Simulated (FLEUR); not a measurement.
FeNi (Tetrataenite) under changes of volume

One of the cells (11.491 Å³/atom); the others are scaled copies at fixed shape and fractional positions:

```
CELL_PARAMETERS angstrom
2.53300 0.00000 0.00000
0.00000 2.53300 0.00000
0.00000 0.00000 3.58200
ATOMIC_POSITIONS crystal
Ni 0.50000 0.50000 0.50000
Fe 0.00000 0.00000 0.00000
```

* Program: FLEUR MaX-R8.1 (later development tree)
* Functional: PBE
* Potentials or basis: all-electron
* Basis: FLAPW
* Kmax: 4.56 1/bohr
* k mesh: 10 × 10 × 8
* Occupations: fermi-dirac, width 0.05 eV
* Spin: collinear spin, ferromagnetic start
* Starting moments: [1.001, 3.0] μB

```tsv
volume (Å³/atom)	energy over the lowest point (meV/atom)	moment (μB per cell)
10.802	15.93	3.25
11.032	4.66	3.27
11.261	0.00	3.29
11.491	?	?
11.721	7.48	3.34
11.951	18.18	3.37
12.181	32.75	3.40
```

Task: What does the run at 11.491 Å³/atom give?

Result: Energy over the lowest point 1.22 meV/atom; moment 3.31 μB per cell.

Worked out: A Birch-Murnaghan fit of order 3 (a polynomial in V^(-2/3)) to the other rows has its minimum at 11.33 Å³/atom with B0 = V·E''(V) = 192 GPa and B' = 5.7 at fixed shape and positions, which overstates the stiffness. It gives 1.20 meV/atom at 11.491 Å³/atom, against the run's 1.22. A straight line through the other rows of the moment, of slope 0.109 μB per Å³/atom, gives 3.32 μB, against the run's 3.31.

Energies are extrapolated to zero smearing.

Timing: 7 timed runs behind this (PBE equation of state; inputs of 2 atoms) took 2.3 to 2.5 min of wall time each (median 2.4 min), on one thread of Arm Neoverse V1. Launch command: `inpgen -f crystal.txt -profile fastHighL; fleur_MPI`. The hosts were shared with other jobs, which can slow a run.
